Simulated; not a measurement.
# Gradients around a point defect in WS2 with iodine replacing S

Defect: iodine replacing S, cell charge +1, 54 atoms; a supercell of WS2 (space group P6_3/mmc) built from a structure deposited in the COD, with the ions relaxed around the defect (PBE).

Space group P3m1 (No. 156); a = 9.5400, c = 12.5000 Å, γ = 120.00°.

```
site  Wyckoff  site symmetry       x       y       z
  W1       1a            3m.  0.0000  0.0000  0.2482
  W2       6e              1  0.9996  0.3336  0.2479
  W6       1b            3m.  0.3333  0.6667  0.2482
  W8       1c            3m.  0.6667  0.3333  0.2484
 W10       3d            .m.  0.1139  0.8861  0.7521
 W12       3d            .m.  0.1117  0.5558  0.7543
 W14       3d            .m.  0.4439  0.2219  0.7535
   I       1a            3m.  0.0000  0.0000  0.5934
 S20       6e              1  0.9999  0.3373  0.6277
 S24       1b            3m.  0.3333  0.6667  0.6284
 S26       1c            3m.  0.6667  0.3333  0.6281
 S28       3d            .m.  0.1111  0.8889  0.1228
 S30       3d            .m.  0.1112  0.5556  0.1226
 S32       3d            .m.  0.4448  0.2224  0.1226
 S37       1a            3m.  0.0000  0.0000  0.8725
 S38       6e              1  0.0005  0.3329  0.8794
 S42       1b            3m.  0.3333  0.6667  0.8805
 S44       1c            3m.  0.6667  0.3333  0.8788
 S46       3d            .m.  0.1119  0.8881  0.3727
 S48       3d            .m.  0.1110  0.5555  0.3736
 S50       3d            .m.  0.4446  0.2223  0.3738
```

One atom of each set is listed.

All values are calculated (DFT, PBE, plane waves and PAW, scalar-relativistic, 420 eV cutoff, Γ-centred 3×3×2 k-points, Fermi–Dirac smearing 0.01 eV, cell charge +1), not measured.

C_Q = eQV_zz/h, which is 24.18 MHz for Q = 1 b and V_zz = 10²¹ V/m²; η = (V_xx − V_yy)/V_zz.

Moments used: Q(127I) = -688.2 mb; Q(33S) = -69.40 mb. A dash for C_Q marks nuclei without such a moment.

The last gradient column comes from a run on the pure host: its own cell of 6 atoms at the same lattice, PBE, 12×12×3 k-points, ions relaxed with PBE. Small differences can come from the two k-meshes.

Q: List the sites by distance from the defect with their parameters.

A: The run is not spin-polarised.

| site | atoms alike | distance (Å) | to the next image (Å) | V_zz (10²¹ V/m²) | η | C_Q (MHz) | V_zz (η) in the pure host |
| --- | --- | --- | --- | --- | --- | --- | --- |
| I | 1 | 0.00 | 9.54 | 10.54 | 0.00 | -175 | S -4.57 (0.00) |
| W10 | 3 | 2.73 | 8.21 | -19.05 | 0.63 | – | -17.56 (0.00) |
| S20 | 6 | 3.25 | 6.34 | -4.67 | 0.12 | 7.83 | -4.57 (0.00) |
| S46 | 3 | 3.32 | 8.45 | -4.07 | 0.06 | 6.83 | -4.57 (0.00) |
| S37 | 1 | 3.49 | 9.01 | -4.69 | 0.00 | 7.87 | -4.57 (0.00) |
| W14 | 3 | 4.18 | 6.92 | -18.12 | 0.00 | – | -17.56 (0.00) |
| S38 | 6 | 4.78 | 7.30 | -4.72 | 0.29 | 7.91 | -4.57 (0.00) |
| W6 | 1 | 7.00 | 7.00 | -17.66 | 0.00 | – | -17.56 (0.00) |
| S30 | 3 | 7.63 | 7.63 | -4.51 | 0.04 | 7.57 | -4.57 (0.00) |

The nearest sites are listed, then the nearest (where missing) and the farthest of each element, and those where the tensor moves most: 9 of 21 sites, with |V_zz| up to 17.95 on the others.

Against the pure host, among the host's own atoms, the gradient tensor moves most on W10 at 2.73 Å, by 16.48 along its most changed direction (V_zz from -17.56 to -19.05); on S30, the farthest listed (7.63 Å), it moves by 0.11.

The impurity has 3 W at 2.73 Å.

The defect repeats with the cell of 54 atoms, so it feels its images. W6 and S30 lie about as near to a second image as to the first, so V_zz and η there (zeros too) aren't those beside a lone defect. The relaxation keeps the site symmetry 3m of the start, so the impurity can move only along its axis; a start off the site could end lower. A uniform background compensates the cell's charge. Without spin–orbit coupling the gradients at and beside I and W can be off by some per cent, at some sites by more.

The relaxation (6 steps) took 5.3 min of wall time (21 min of CPU time) and 6.3 GiB at its peak, on 4 threads of Arm Neoverse V2 (aarch64; 8 cores open to the job, memory cap 8.0 GiB, no GPU), a shared host with a load of 0.6 a core.
